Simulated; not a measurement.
How much do the gradients of CsGaH4 depend on the method?

Cell: a Materials Project structure (computed, not necessarily an observed phase).

```cif
data_CsGaH4
_symmetry_space_group_name_H-M 'Pnma'
_symmetry_Int_Tables_number 62
_cell_length_a 10.1964
_cell_length_b 6.1049
_cell_length_c 8.1117
_cell_angle_alpha 90.000
_cell_angle_beta 90.000
_cell_angle_gamma 90.000
loop_
_atom_site_label
_atom_site_type_symbol
_atom_site_symmetry_multiplicity
_atom_site_Wyckoff_symbol
_atom_site_fract_x
_atom_site_fract_y
_atom_site_fract_z
Cs Cs 4 c 0.6846 0.2500 0.8357
Ga Ga 4 c 0.0600 0.2500 0.1963
H9 H 4 c 0.9164 0.2500 0.1207
H13 H 4 c 0.1713 0.2500 0.0582
H17 H 8 d 0.9207 0.9619 0.6889
```

One atom of each set is listed.

First run. Level of theory: DFT, PBE, plane waves and PAW, scalar-relativistic, 420 eV cutoff, Γ-centred 3×5×4 k-points, Fermi–Dirac smearing 0.02 eV.

```csv
site,V_zz (10²¹ V/m²),η
Cs,-1.21,0.19
Ga,-1.94,0.48
H9,1.04,0.01
H13,1.00,0.01
H17,0.93,0.01
```

Second run. The same atoms and settings, except that the functional is r2SCAN and the cutoff is 500 eV.

Q: What does the second run give?

A: 

```tsv
site	V_zz	η	change of V_zz
Cs	-1.44	0.12	-0.23
Ga	-1.92	0.47	+0.02
H9	1.02	0.01	-0.02
H13	0.98	0.01	-0.02
H17	0.92	0.01	-0.01
```

The largest change of V_zz is on Cs, from -1.21 to -1.44. In per cent, |V_zz| changes by +19 on Cs, -1 on Ga, -2 to -1 on H (all sites that start above 0.5).

Without spin–orbit coupling (the program notes it for Cs) the gradients can shift by some per cent, and by up to a factor of two, as the program warns.

Timing: of two timed runs behind this (inputs of 24 atoms), the shorter needed 79 s of wall time and the longer 2.5 min, on one thread of Arm Neoverse V1. Launch command: `dft run input.yaml --threads 1 --pin off --max-ram 2560MiB --backend cpu --events-out ev --progress --plain --runs-dir out`. The hosts were shared, and the program was a development build.
